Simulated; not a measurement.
# TiH: a line through an energy map

How does the energy of TiH (Fm-3m, No. 225; 2 atoms in the cell) vary with amplitude of mode 5 (959 cm⁻¹), at amplitude of mode 4 (959 cm⁻¹) = −0.186 Å?

Method: DFT LDA, scalar-relativistic, plane waves, PAW.

## Step 1: The structure to begin with

It takes space group Fm-3m (No. 225, cubic). Conventional cell: a = 4.103 Å, b = 4.103 Å, c = 4.103 Å, α = 90.00°, β = 90.00°, γ = 90.00°. Around Ti (site symmetry m-3m) lie 6 H at 2.05 Å. H (site symmetry m-3m) is surrounded by 6 Ti at 2.05 Å.

Structure file:

```xyz
2
Lattice="0.0000 2.0516 2.0516 2.0516 0.0000 2.0516 2.0516 2.0516 0.0000" Properties=species:S:1:pos:R:3 pbc="T T T"
Ti    0.0000    0.0000    0.0000
H     2.0516    2.0516    2.0516
```

It goes back to a database entry, which need not be the stable form.

This cell was relaxed beforehand with the same method: volume 8.64 Å³/atom, gap on the mesh none (metal).

## Step 2: Plan of the line

The energy is mapped over two normal modes frozen in (zone-centre modes of the cell shown).

The axes are (1) amplitude of mode 4 (959 cm⁻¹), largest displacement: 11 values from −0.186 Å; (2) amplitude of mode 5 (959 cm⁻¹), largest displacement: 11 values from −0.186 Å.

Nothing else is relaxed (the cell and all other modes fixed). Energies count from the relaxed high-symmetry cell. Points are written as (first, second).

The modes come from a phonon run on the reference cell, made beforehand.

Displacement patterns for an amplitude of 1 (Å):

```tsv
atom	x1	y1	z1	x2	y2	z2
Ti1	-0.021	0.000	0.000	0.000	-0.021	0.000
H2	1.000	0.000	0.000	0.000	1.000	0.000
```

## Step 3: Point (−0.186 Å, −0.186 Å)

File input.yaml:

```yaml
crystal:
  lattice:
    - [0.0, 2.0516219871, 2.0516219871]
    - [2.0516219871, 0.0, 2.0516219871]
    - [2.0516219871, 2.0516219871, 0.0]
  atoms:
    - { symbol: Ti, position: [0.0, 0.0, 0.0019091494] }
    - { symbol: H, position: [0.5, 0.5, 0.4093400241] }
basis:
  ecutwfc: 520.0
kpoints:
  mp_grid: { grid: [18, 18, 18] }
hamiltonian:
  xc: lda
scf:
  occupations: { method: gaussian, width: 0.15 }
output:
  forces: true
  stress: true
  eigenvalues: true
```

On the command line:

```sh
$ dft run input.yaml --threads 1 --pin off --max-ram 2048MiB --backend cpu --events-out ev --progress --plain --runs-dir out
```

The program printed (excerpt; [...] marks lines left out):

```text
Warning: RAYON_NUM_THREADS=1 ignored (pool sized by the plan → 1); use --threads N
[...]
Pseudopotentials: kind: paw
Pseudopotential: Ti, paw, valence charge 12, recommended cutoff 420 eV (normal), Ti.paw
Pseudopotential: H, paw, valence charge 1, recommended cutoff 420 eV (normal), H.paw
Functional definition: SPW92
[...]
Crystal: 2 atoms, lattice volume = 17.271 Å³
Basis set: ecut = 520 eV, 459 PW (Γ)
Bands: 11, of which v1, the nominal top of the filled ones, is band 7 counted from 1 (6 counted from 0)
Symmetry: 4 space group operations
Space group: Imm2 (ITA 44), of the structure as read, at distance tolerance 2.6e-5 Å
k-points: 865 of 5832 (time reversal used)
[...]
SCF iter   1: F=—  HF=-2466.673658 eV  |F-HF|=—  |Δ(HF+E_count)|=         —  Δρ=1.02e-2  dr2=1.24e-2  ethr=1.77e-3  ⟨swp⟩=4.5  Hψ=49784  notcnv=0
[...]
SCF iter   6: F=-2466.668690 eV  HF=-2466.668690 eV  |F-HF|=6.77e-9  |Δ(HF+E_count)|=   7.63e-8  Δρ=1.18e-5  dr2=1.17e-8  ethr=7.69e-10  ⟨swp⟩=5.2  Hψ=42105  notcnv=0
[...]
SCF converged after 6 iterations
Free energy (F): -2466.668690 eV
[...]
E sigma→0 (E₀):  -2466.657705 eV
Entropy (-TS):   -0.021970 eV (-10.985 meV/atom)
Fermi energy:    14.235533 eV
[...]
--- Forces (eV/Å), atoms counted from 1 ---
  atom   1  Ti    -0.63383001    -0.63383001     0.00000000
  atom   2  H      0.63382618     0.63382618     0.00000000
[...]
--- Stress (GPa, compression-positive) ---
        5.949414      -1.255141       0.000000
       -1.255141       5.949414       0.000000
       -0.000000       0.000000      -3.062849
  P = ⅓ Tr σ = 2.9453 GPa (29.453 kbar)
--- Band table (eV; the first three rows and the last of 865) ---
  k-point 0: bands = ["-41.7794", "-17.9640", "-17.9602", "-17.9593", "4.6523", "14.8892", "14.9142", "14.9375", "16.4610", "16.4907", "24.9758"]
[...]
```

It took 8.1 s on 1 thread of AMD EPYC 9R45 (Zen 5), shared host; peak memory 0.64 GiB.

On the map this point reads 120 meV.

## Step 4: Grid point (−0.186 Å, −0.149 Å)

input.yaml: that of step 3 with these lines changed.

```diff
@@ -6,4 +6,4 @@
   atoms:
-    - { symbol: Ti, position: [0.0, 0.0, 0.0019091494] }
-    - { symbol: H, position: [0.5, 0.5, 0.4093400241] }
+    - { symbol: Ti, position: [-0.0001909149, 0.0001909149, 0.0017182345] }
+    - { symbol: H, position: [0.5090659976, 0.4909340024, 0.4184060216] }
 basis:
```

On the command line:

```sh
$ dft run input.yaml --threads 1 --pin off --max-ram 2048MiB --backend cpu --events-out ev --progress --plain --runs-dir out
```

The program printed (excerpt; [...] marks lines left out):

```text
[...]
SCF converged after 6 iterations
Free energy (F): -2466.689635 eV
[...]
E sigma→0 (E₀):  -2466.678648 eV
Entropy (-TS):   -0.021973 eV (-10.986 meV/atom)
Fermi energy:    14.243465 eV
[...]
--- Forces (eV/Å), atoms counted from 1 ---
  atom   1  Ti    -0.67657914    -0.47320055     0.00000000
  atom   2  H      0.67657324     0.47319745     0.00000000
[...]
--- Stress (GPa, compression-positive) ---
        6.656183      -0.976180       0.000000
       -0.976180       3.196438       0.000000
        0.000000       0.000000      -2.561921
  P = ⅓ Tr σ = 2.4302 GPa (24.302 kbar)
--- Band table (eV; the first three rows and the last of 1550) ---
  k-point 0: bands = ["-41.7761", "-17.9598", "-17.9568", "-17.9560", "4.6468", "14.9037", "14.9211", "14.9418", "16.4689", "16.4989", "25.0557"]
[...]
```

Run time: 14 s. Hardware: 1 thread of AMD EPYC 9R45 (Zen 5), shared host; peak memory 0.84 GiB.

Energy on the map's scale: 99 meV.

## Step 5: The run at (−0.186 Å, −0.112 Å)

input.yaml: that of step 4 with these lines changed.

```diff
@@ -6,4 +6,4 @@
   atoms:
-    - { symbol: Ti, position: [-0.0001909149, 0.0001909149, 0.0017182345] }
-    - { symbol: H, position: [0.5090659976, 0.4909340024, 0.4184060216] }
+    - { symbol: Ti, position: [-0.0003818299, 0.0003818299, 0.0015273195] }
+    - { symbol: H, position: [0.5181319952, 0.4818680048, 0.4274720192] }
 basis:
```

On the command line:

```sh
$ dft run input.yaml --threads 1 --pin off --max-ram 2048MiB --backend cpu --events-out ev --progress --plain --runs-dir out
```

The program printed (excerpt; [...] marks lines left out):

```text
Warning: RAYON_NUM_THREADS=1 ignored (pool sized by the plan → 1); use --threads N
[...]
Pseudopotentials: kind: paw
Pseudopotential: Ti, paw, valence charge 12, recommended cutoff 420 eV (normal), Ti.paw
Pseudopotential: H, paw, valence charge 1, recommended cutoff 420 eV (normal), H.paw
Functional definition: SPW92
[...]
Crystal: 2 atoms, lattice volume = 17.271 Å³
Basis set: ecut = 520 eV, 459 PW (Γ)
Bands: 11, of which v1, the nominal top of the filled ones, is band 7 counted from 1 (6 counted from 0)
Symmetry: 2 space group operations
Space group: Cm (ITA 8), of the structure as read, at distance tolerance 2.6e-5 Å
k-points: 1550 of 5832 (time reversal used)
[...]
SCF iter   1: F=—  HF=-2466.710227 eV  |F-HF|=—  |Δ(HF+E_count)|=         —  Δρ=1.03e-2  dr2=1.31e-2  ethr=1.77e-3  ⟨swp⟩=4.5  Hψ=89279  notcnv=0
[...]
SCF iter   6: F=-2466.704924 eV  HF=-2466.704924 eV  |F-HF|=1.39e-8  |Δ(HF+E_count)|=   1.34e-7  Δρ=1.40e-5  dr2=1.81e-8  ethr=7.69e-10  ⟨swp⟩=5.2  Hψ=77851  notcnv=0
[...]
SCF converged after 6 iterations
Free energy (F): -2466.704924 eV
[...]
E sigma→0 (E₀):  -2466.693944 eV
Entropy (-TS):   -0.021960 eV (-10.980 meV/atom)
Fermi energy:    14.249531 eV
[...]
--- Forces (eV/Å), atoms counted from 1 ---
  atom   1  Ti    -0.70969767    -0.33511863     0.00000000
  atom   2  H      0.70968922     0.33511625     0.00000000
[...]
--- Stress (GPa, compression-positive) ---
        7.217377      -0.716162       0.000000
       -0.716162       1.068316       0.000000
        0.000000       0.000000      -2.165322
  P = ⅓ Tr σ = 2.0401 GPa (20.401 kbar)
--- Band table (eV; the first three rows and the last of 1550) ---
  k-point 0: bands = ["-41.7736", "-17.9565", "-17.9541", "-17.9535", "4.6426", "14.9150", "14.9254", "14.9462", "16.4722", "16.5071", "25.1246"]
[...]
```

Wall time 14 s (1 thread of AMD EPYC 9R45 (Zen 5), shared host); peak memory 0.86 GiB.

That is 84 meV from the zero.

## Step 6: The run at (−0.186 Å, −0.074 Å)

input.yaml: that of step 5 with these lines changed.

```diff
@@ -6,4 +6,4 @@
   atoms:
-    - { symbol: Ti, position: [-0.0003818299, 0.0003818299, 0.0015273195] }
-    - { symbol: H, position: [0.5181319952, 0.4818680048, 0.4274720192] }
+    - { symbol: Ti, position: [-0.0005727448, 0.0005727448, 0.0013364046] }
+    - { symbol: H, position: [0.5271979928, 0.4728020072, 0.4365380168] }
 basis:
```

On the command line:

```sh
$ dft run input.yaml --threads 1 --pin off --max-ram 2048MiB --backend cpu --events-out ev --progress --plain --runs-dir out
```

The program printed (excerpt; [...] marks lines left out):

```text
[...]
SCF converged after 6 iterations
Free energy (F): -2466.715307 eV
[...]
E sigma→0 (E₀):  -2466.704333 eV
Entropy (-TS):   -0.021948 eV (-10.974 meV/atom)
Fermi energy:    14.253794 eV
[...]
--- Forces (eV/Å), atoms counted from 1 ---
  atom   1  Ti    -0.73328727    -0.21397253     0.00000000
  atom   2  H      0.73327663     0.21397126     0.00000000
[...]
--- Stress (GPa, compression-positive) ---
        7.623961      -0.469970       0.000000
       -0.469969      -0.443428       0.000000
        0.000000       0.000000      -1.878655
  P = ⅓ Tr σ = 1.7673 GPa (17.673 kbar)
--- Band table (eV; the first three rows and the last of 1550) ---
  k-point 0: bands = ["-41.7718", "-17.9542", "-17.9522", "-17.9519", "4.6397", "14.9231", "14.9279", "14.9499", "16.4736", "16.5134", "25.1777"]
[...]
```

Run time: 15 s. Hardware: 1 thread of AMD EPYC 9R45 (Zen 5), shared host; peak memory 0.84 GiB.

On the map this point reads 74 meV.

## Step 7: Point (−0.186 Å, −0.037 Å)

input.yaml: that of step 6 with these lines changed.

```diff
@@ -6,4 +6,4 @@
   atoms:
-    - { symbol: Ti, position: [-0.0005727448, 0.0005727448, 0.0013364046] }
-    - { symbol: H, position: [0.5271979928, 0.4728020072, 0.4365380168] }
+    - { symbol: Ti, position: [-0.0007636598, 0.0007636598, 0.0011454897] }
+    - { symbol: H, position: [0.5362639904, 0.4637360096, 0.4456040144] }
 basis:
```

On the command line:

```sh
$ dft run input.yaml --threads 1 --pin off --max-ram 2048MiB --backend cpu --events-out ev --progress --plain --runs-dir out
```

The program printed (excerpt; [...] marks lines left out):

```text
Warning: RAYON_NUM_THREADS=1 ignored (pool sized by the plan → 1); use --threads N
[...]
Pseudopotentials: kind: paw
Pseudopotential: Ti, paw, valence charge 12, recommended cutoff 420 eV (normal), Ti.paw
Pseudopotential: H, paw, valence charge 1, recommended cutoff 420 eV (normal), H.paw
Functional definition: SPW92
[...]
Crystal: 2 atoms, lattice volume = 17.271 Å³
Basis set: ecut = 520 eV, 459 PW (Γ)
Bands: 11, of which v1, the nominal top of the filled ones, is band 7 counted from 1 (6 counted from 0)
Symmetry: 2 space group operations
Space group: Cm (ITA 8), of the structure as read, at distance tolerance 2.6e-5 Å
k-points: 1550 of 5832 (time reversal used)
[...]
SCF iter   1: F=—  HF=-2466.726840 eV  |F-HF|=—  |Δ(HF+E_count)|=         —  Δρ=1.04e-2  dr2=1.35e-2  ethr=1.77e-3  ⟨swp⟩=4.4  Hψ=89298  notcnv=0
[...]
SCF iter   6: F=-2466.721322 eV  HF=-2466.721322 eV  |F-HF|=2.02e-8  |Δ(HF+E_count)|=   1.90e-7  Δρ=1.51e-5  dr2=2.32e-8  ethr=7.69e-10  ⟨swp⟩=5.2  Hψ=78168  notcnv=0
[...]
SCF converged after 6 iterations
Free energy (F): -2466.721322 eV
[...]
E sigma→0 (E₀):  -2466.710351 eV
Entropy (-TS):   -0.021942 eV (-10.971 meV/atom)
Fermi energy:    14.256321 eV
[...]
--- Forces (eV/Å), atoms counted from 1 ---
  atom   1  Ti    -0.74741592    -0.10414941     0.00000000
  atom   2  H      0.74740394     0.10414908     0.00000000
[...]
--- Stress (GPa, compression-positive) ---
        7.870125      -0.232775       0.000000
       -0.232775      -1.346869       0.000000
        0.000000       0.000000      -1.705368
  P = ⅓ Tr σ = 1.6060 GPa (16.060 kbar)
--- Band table (eV; the first three rows and the last of 1550) ---
  k-point 0: bands = ["-41.7708", "-17.9527", "-17.9511", "-17.9510", "4.6379", "14.9280", "14.9292", "14.9523", "16.4742", "16.5171", "25.2112"]
[...]
```

It took 15 s on 1 thread of AMD EPYC 9R45 (Zen 5), shared host; peak memory 0.85 GiB.

Energy on the map's scale: 68 meV.

## Step 8: Grid point (−0.186 Å, 0.000 Å)

input.yaml: that of step 7 with these lines changed.

```diff
@@ -6,4 +6,4 @@
   atoms:
-    - { symbol: Ti, position: [-0.0007636598, 0.0007636598, 0.0011454897] }
-    - { symbol: H, position: [0.5362639904, 0.4637360096, 0.4456040144] }
+    - { symbol: Ti, position: [-0.0009545747, 0.0009545747, 0.0009545747] }
+    - { symbol: H, position: [0.545329988, 0.454670012, 0.454670012] }
 basis:
@@ -20 +20,5 @@
   eigenvalues: true
+  write_density: true
+  write_potential: true
+  elf: true
+  volumetric_format: npy
```

On the command line:

```sh
$ dft run input.yaml --threads 1 --pin off --max-ram 2048MiB --backend cpu --events-out ev --progress --plain --runs-dir out
```

The program printed (excerpt; [...] marks lines left out):

```text
[...]
SCF converged after 6 iterations
Free energy (F): -2466.723291 eV
[...]
E sigma→0 (E₀):  -2466.712321 eV
Entropy (-TS):   -0.021940 eV (-10.970 meV/atom)
Fermi energy:    14.257157 eV
[...]
--- Forces (eV/Å), atoms counted from 1 ---
  atom   1  Ti    -0.75212071    -0.00000000     0.00000000
  atom   2  H      0.75210859    -0.00000000     0.00000000
[...]
--- Stress (GPa, compression-positive) ---
        7.952536       0.000000      -0.000000
        0.000000      -1.647398       0.000000
        0.000000       0.000000      -1.647398
  P = ⅓ Tr σ = 1.5526 GPa (15.526 kbar)
--- Band table (eV; the first three rows and the last of 480) ---
  k-point 0: bands = ["-41.7704", "-17.9522", "-17.9507", "-17.9507", "4.6373", "14.9296", "14.9296", "14.9532", "16.4744", "16.5184", "25.2227"]
[...]
```

Run time: 6.3 s. Hardware: 1 thread of AMD EPYC 9R45 (Zen 5), shared host; peak memory 0.49 GiB.

The maps below are laid out on the conventional cell.

Density in the ac plane at y = 0.000 (fractional), which holds Ti and H.

Ten even steps from ' ' (0.20 e/Å³) to '@' (10.22 e/Å³):
```
%%%%**--..              ..--**%%
**++==::..                ::==++
--::..                      ..::
                                
                                
                                
                                
                                
                                
                                
....                          ..
                                
                                
                                
                                
                                
--::..                    ....::
**++==::                ..::==++
%%%%**--..              ..--**%%
@@@@##==..              ..==##@@
```
Columns run along a and rows up along c, over one cell in 16 and 20 even steps from the bottom left corner. Atoms in the plane (fractional): Ti at (0.00, 0.00), H at (0.00, 0.45).

ELF in the same plane.

Ten even steps from ' ' (0.00) to '@' (0.99):
```
..--++**++::..::::::..::==**++--
==++++++==::::::--::..::==****++
++++++==::::--======::::::==++++
::::::::::::==++++++==::..::::::
........::--==++****++--::......
......::::==++++++++++==--::....
====--------============----====
####**++==--------------==++**##
@@@@%%**==--::::::::::--==**%%@@
@@@@@@##++--::::::::::--++##@@@@
@@@@@@%%**==--::::::----++%%@@@@
@@@@@@##++==----------==++##@@@@
%%%%##**++================**##%%
======----==++++++++++==------==
......::::--++****++==--::::....
::::::::::::==++++++==::::::::::
==++++==::::::======--::--==++++
==++****==::..::--::::::==++++==
..--++**++::..::::::..::++**++::
    ==**++::....::....::++**==  
```
Columns run along a and rows up along c, over one cell in 16 and 20 even steps from the bottom left corner. Atoms in the plane (fractional): Ti at (0.00, 0.00), H at (0.00, 0.45).

Both are smooth PAW fields of the valence electrons: close to the nuclei they are not physical.

The highest ELF values outside the cores: 0.99 at H; 0.64 between the atoms, 1.7 Å from Ti.

That is 66 meV from the zero.

## Step 9: What came out

| amplitude of mode 5 (959 cm⁻¹), largest displacement (Å) | step | energy (meV) | slope (meV per Å) | pressure (GPa) | largest force on an atom (eV/Å) |
| --- | --- | --- | --- | --- | --- |
| −0.186 | 3 | 120 | −647 | 2.94 | 0.896 |
| −0.149 | 4 | 99 | −483 | 2.43 | 0.826 |
| −0.112 | 5 | 84 | −342 | 2.04 | 0.785 |
| −0.074 | 6 | 74 | −218 | 1.77 | 0.764 |
| −0.037 | 7 | 68 | −106 | 1.61 | 0.755 |
| 0.000 | 8 | 66 | 0 | 1.55 | 0.752 |
| 0.037 | – | 68 | 106 | 1.61 | 0.755 |
| 0.074 | – | 74 | 218 | 1.77 | 0.764 |
| 0.112 | – | 84 | 342 | 2.04 | 0.785 |
| 0.149 | – | 99 | 483 | 2.43 | 0.826 |
| 0.186 | – | 120 | 647 | 2.94 | 0.896 |

Energies count from the relaxed high-symmetry cell. Rows without a step come from runs not printed here or follow by symmetry. Slopes come from the forces and the stress, not from differences of energies.

What this shows: The lowest point of the line is at 0.000 Å, 66 meV from the zero. Energies and slopes round the minimum, fitted together, put the minimum at 0.0000 Å, with a curvature of about 2800 meV per Å². The highest point, at −0.186 Å, lies 55 meV above the lowest. This is one cut through a surface in two coordinates; the map's lowest point lies off it.
